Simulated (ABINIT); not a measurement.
Crystal: CuO.

```xyz
4
Lattice="2.8795 0.0000 0.0000 0.0391 2.8793 0.0000 0.0175 0.0172 5.1763" Properties=species:S:1:pos:R:3 pbc="T T T"
Cu    0.0195    1.4396    0.0000
Cu    1.4485    0.0086    2.5882
O     2.8881    0.0177    3.8817
O     0.0479    2.8788    1.2947
```

The cell comes from a database or a generator and needn't be the stable form of this composition.

```yaml
Program: ABINIT 10.8.3 (patched build)
Task: relaxation of cell and atoms
Functional: LDA
Potentials_or_basis: JTH PAW LDA v2.0
Cutoff: 707 eV
k_mesh: 5 × 5 × 3
Occupations: fermi-dirac, width 0.05 eV
Spin: no spin polarisation
```

At the start: pressure -8.2 GPa; volume 10.73 Å³/atom.

**Question.** Where does the relaxation end?

**Answer.** Over 4 steps the energy falls by 13.5 meV/atom and the volume is 10.26 Å³/atom (-4.3 %); space group Cccm (No. 66, to 0.05 Å).

Step by step:
```csv
step,energy change (eV),largest force (eV/Å),pressure (GPa),volume (Å³)
1,0.0000,0.0127,-8.20,42.92
2,-0.0437,0.0134,-3.73,41.85
3,-0.0541,0.0099,0.29,41.01
4,-0.0541,0.0089,0.03,41.06
```

Final structure:
```cif
data_structure
_symmetry_space_group_name_H-M 'P 1'
_symmetry_Int_Tables_number 1
_cell_length_a 2.8467
_cell_length_b 2.8464
_cell_length_c 5.0677
_cell_angle_alpha 89.806
_cell_angle_beta 89.814
_cell_angle_gamma 89.335
_cell_volume 41.06
loop_
_atom_site_label
_atom_site_type_symbol
_atom_site_fract_x
_atom_site_fract_y
_atom_site_fract_z
_atom_site_occupancy
Cu1 Cu 0.00000 0.50000 0.00000 1
Cu2 Cu 0.50000 0.00000 0.50000 1
O1 O 0.99850 0.00158 0.74995 1
O2 O 0.00150 0.99842 0.25005 1
```

Caveat: the k mesh is coarse (spacing up to 0.44 Å⁻¹), so the values aren't converged; the run has no spin polarisation.

The LDA cell relaxation behind this (4 atoms in its input) took 9.6 min of wall time on one thread of Arm Neoverse V1. Launch command: `abinit run.abi > log 2>&1`. The host was shared, so the time is rough.
